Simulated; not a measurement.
Run this with the Python package of the program (0.2.0) and show what comes out.

The script, `dscf_gase.py`:
```python
"""Delta-SCF excitation at one k-point of GaSe."""

import warnings

import dft as az

warnings.simplefilter("ignore", az.DeckWarning)

system = (
    az.Lattice.from_parameters(3.774181, 3.774181, 26.114096, alpha=90, beta=90, gamma=120)
    .space_group(160)
    .atom("Ga", [0.0, 0.0, 0.046813])
    .atom("Ga", [2 / 3, 1 / 3, 0.286873])
    .atom("Se", [2 / 3, 1 / 3, 0.091006])
    .atom("Se", [1 / 3, 2 / 3, 0.242641])
    .primitive()
)

ground = system.calculation()
ground = ground.basis(470).pseudopotentials("paw")
ground = ground.functional("lda")
ground = ground.kpoints(1, 1, 1).occupations("fermi_dirac", width=0.01)
ground = ground.scf(extra_bands=6)
ground = ground.band_table()
excited = ground.excitation(hole_k=0, hole_band="v1", hole_track="overlap", particle_k=0, particle_band="c1", particle_track="overlap")
low, high = ground.run().report, excited.run().report
share = low["kweights"][0]
top = round(low["n_electrons"] / 2)
print("Kohn-Sham gap at the first k-point:", round(low["eigenvalues_ev"][0][top] - low["eigenvalues_ev"][0][top - 1], 3), "eV")
print("energy difference per cell:", round(high["lagrangian_ev"] - low["lagrangian_ev"], 4), "eV; weight of the point", round(share, 4))
print("per electron moved:", round((high["lagrangian_ev"] - low["lagrangian_ev"]) / share, 3), "eV")
```

Output of `python dscf_gase.py`:
```text
RunWarning: ΔSCF hole: seed band 28 (bands are counted from 0) lies in a 2-fold degenerate manifold [27, 28] at 1.0e-4 eV resolution, on a gap of 2.10e-1 eV certified (the least, over the bands outside them, of the distance in energy less both bands' residual [...]
RunWarning: ΔSCF hole (k=0): cluster selection [24, 25, 26, 27, 28], counted from 0, overshoots the anchor rank 2 — it holds more bands than the level has, and the excitation is spread over them until it fits. The followed level could not be told apart from [...]
Kohn-Sham gap at the first k-point: 2.111 eV
energy difference per cell: 2.2538 eV; weight of the point 1.0
per electron moved: 2.254 eV
```
(Warnings from the package without file and line, shortened.)

Caveats:
- Semilocal gaps usually lie well under measured ones.
- The computed bands are complete only to about 4.6 eV above the Fermi level.
- The k-point mesh is coarse, and energy and stress weren't tested for convergence.
- The structure comes from a database of computed cells and needn't be a stable or known phase.
- Levels are Kohn-Sham eigenvalues on this mesh, without spin-orbit coupling.
- One k-point of a small cell stands for a dense array of excitations, so this isn't the optical gap of the solid.
- The script silences the warnings on its input, which a real study should read.
- Timing: 2.7 s on 1 thread of Arm Neoverse V1, with other jobs on the host, peak memory 0.36 GiB.

(Lines on the test bed's own set-up are left out of the output.)
